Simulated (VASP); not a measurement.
Set up this calculation in VASP 6.6.1, as the native input.

- Task: relaxation of cell and atoms
- Functional: PBE
- Dispersion: D3(BJ)
- Potentials or basis: VASP PAW PBE potentials, release 64 (Y_sv, Pt)
- Cutoff: 600 eV
- k mesh: 10 × 10 × 10
- Occupations: gaussian, width 0.1 eV
- Spin: no spin polarisation
- Dipole correction: no
- Further INCAR settings: ALGO = Fast; EDIFF = 1e-06; IBRION = 2; EDIFFG = -0.005; NSW = 70; ISIF = 3

The structure of YPt3 lies in POSCAR:

```
YPt3
1.0
    4.1222353890      0.0000000000      0.0000000000
    0.0000000000      4.1222353890      0.0000000000
    0.0000000000      0.0000000000      4.1222353890
Y Pt
1 3
Direct
    0.0000000000      0.0000000000      0.0000000000
    0.0000000000      0.5000000000      0.5000000000
    0.5000000000      0.0000000000      0.5000000000
    0.5000000000      0.5000000000      0.0000000000
```

The input as run:

INCAR

```
PREC = Accurate
ENCUT = 600
EDIFF = 1E-6
ISMEAR = 0
SIGMA = 0.1
LREAL = F
LASPH = T
NELM = 80
ALGO = Fast
ISIF = 3
LWAVE = F
LCHARG = F
GGA = PE
IVDW = 12
IBRION = 2
NSW = 70
EDIFFG = -0.005
```

KPOINTS

```
regular mesh
0
Gamma
  10 10 10
```

Potentials or basis: VASP PAW PBE potentials, release 64 (Y_sv, Pt).

Run with:

```console
$ cat potpaw_PBE.64/Y_sv/POTCAR potpaw_PBE.64/Pt/POTCAR > POTCAR
$ mpirun -np 1 vasp_std > vasp.out
```

Results of the run:

```
Relaxed volume                         : 16.86 Å³/atom
Relaxed cell                           : a = 4.070 Å, b = 4.070 Å, c = 4.070 Å, α = 90.00°, β = 90.00°, γ = 90.00°
Space group after relaxing (to 0.05 Å) : Pm-3m (No. 221)
Energy gained by relaxing              : 13.8 meV/atom
Ionic steps                            : 4
Pressure after relaxing                : 0.0 GPa
Band gap on the k mesh                 : none (metal or under the smearing width)
Dispersion energy per atom             : -0.687 eV
```

Caveat: pairwise dispersion overbinds metals, which lowers pressure and volume.

It took 4 min on 1 thread of Intel(R) Xeon(R) Platinum 8559C (Emerald Rapids) (shared host), peak memory 0.33 GiB.
